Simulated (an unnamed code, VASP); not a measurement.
This is a calculation of MoSe2 for VASP 6.6.1.

INCAR

```
SYSTEM = MoSe2
PREC = Accurate ; ENCUT = 600
EDIFF = 1E-7 ; ISMEAR = -1
SIGMA = 0.05 ; LREAL = .False.
LASPH = .True. ; NELM = 100
ALGO = Fast ; ISIF = 3
LWAVE = .False. ; LCHARG = .False.
GGA = RP ; IVDW = 13
IBRION = 2 ; NSW = 60
EDIFFG = -0.01
```

KPOINTS

```
regular mesh
0
Gamma
  9 9 2
  0 0 0
```

The input POSCAR:

```
MoSe2
1.0
    3.2880000000      0.0000000000      0.0000000000
   -1.6440000000      2.8474915276      0.0000000000
    0.0000000000      0.0000000000     12.9000000000
Mo Se
2 4
Direct
    0.6666666667      0.3333333333      0.7500000000
    0.3333333333      0.6666666667      0.2500000000
    0.6666666667      0.3333333333      0.3750000000
    0.3333333333      0.6666666667      0.8750000000
    0.6666666667      0.3333333333      0.1250000000
    0.3333333333      0.6666666667      0.6250000000
```

Potentials or basis: VASP PAW PBE potentials, release 64 (Mo_sv, Se).

The run is started by

```console
$ cat potpaw_PBE.64/Mo_sv/POTCAR potpaw_PBE.64/Se/POTCAR > POTCAR
$ mpirun -np 1 vasp_std > vasp.out
```

Task: Set up the same calculation for the unnamed code. Potentials there: unnamed-code PAW.

Result: As run (the cutoff follows the program's own potentials):

Contents of input.yaml:

```yaml
crystal:
  lattice:
    - [3.288, 0.0, 0.0]
    - [-1.644, 2.8474915276, 0.0]
    - [0.0, 0.0, 12.9]
  atoms:
    - { symbol: Mo, position: [0.6666666667, 0.3333333333, 0.75] }
    - { symbol: Mo, position: [0.3333333333, 0.6666666667, 0.25] }
    - { symbol: Se, position: [0.6666666667, 0.3333333333, 0.375] }
    - { symbol: Se, position: [0.3333333333, 0.6666666667, 0.875] }
    - { symbol: Se, position: [0.6666666667, 0.3333333333, 0.125] }
    - { symbol: Se, position: [0.3333333333, 0.6666666667, 0.625] }
hamiltonian:
  xc: rpbe
  pseudopotentials: { kind: paw }
  dispersion: d4
kpoints:
  mp_grid: { grid: [9, 9, 2] }
scf:
  occupations: { method: fermi_dirac, width: 0.05 }
output:
  forces: true
  stress: true
relax:
  f_tol: 0.01
  max_steps: 40
  cell: { stress_tol: 0.05 }
```

Potentials or basis: unnamed-code PAW.

Launch:

```bash
$ dft run input.yaml --threads 2 --pin off --max-ram 5632MiB --backend cpu --events-out ev --progress --plain --runs-dir out
```

Both were run:

|  | VASP | unnamed code | unnamed code less VASP |
| --- | --- | --- | --- |
| relaxed volume (Å³/atom) | 19.22 | 19.17 | -0.050 |
| relaxed cell length with the largest relative difference (Å) | 12.526 | 12.505 | -0.0215 |
| energy change over the relaxation (meV/atom) | -33 | -32 | +1.3 |

The two sets of potentials don't hold the same shells in valence.

Caveats: the PAW data sets were made with another functional, which shifts forces and pressure a little (VASP); an odd mesh through Γ misses points on the zone boundary, where band edges often lie (VASP); odd divisions of the mesh miss points on the zone boundary, where band edges often lie, so the gap on the mesh can be too wide (unnamed code); the plane-wave basis is chosen anew once the cell has moved, so the energies of steps on either side of that aren't comparable (unnamed code); the PAW data sets come from PBE, with cores solved anew for the run's functional, which leaves a small shift of forces and pressure (unnamed code). RPBE gaps usually lie below the measured ones, often by a third to a half.

How long it took:

|  | VASP | unnamed code |
| --- | --- | --- |
| wall time | not given | 79 s |
| run on | 1 core | 2 threads |
| processor | AMD EPYC 9R45 (Zen 5) | Intel Xeon at 2.5 GHz (Skylake/Cascade Lake) |
| launch command | `mpirun -np 1 vasp_std > vasp.out` | `dft run input.yaml --threads 2 --pin off --max-ram 5632MiB --backend cpu --events-out ev --progress --plain --runs-dir out` |

Each run was timed once on a shared host, so it is rough. The unnamed code's time covers its whole relaxation, of 7 steps. The unnamed code was a development build.
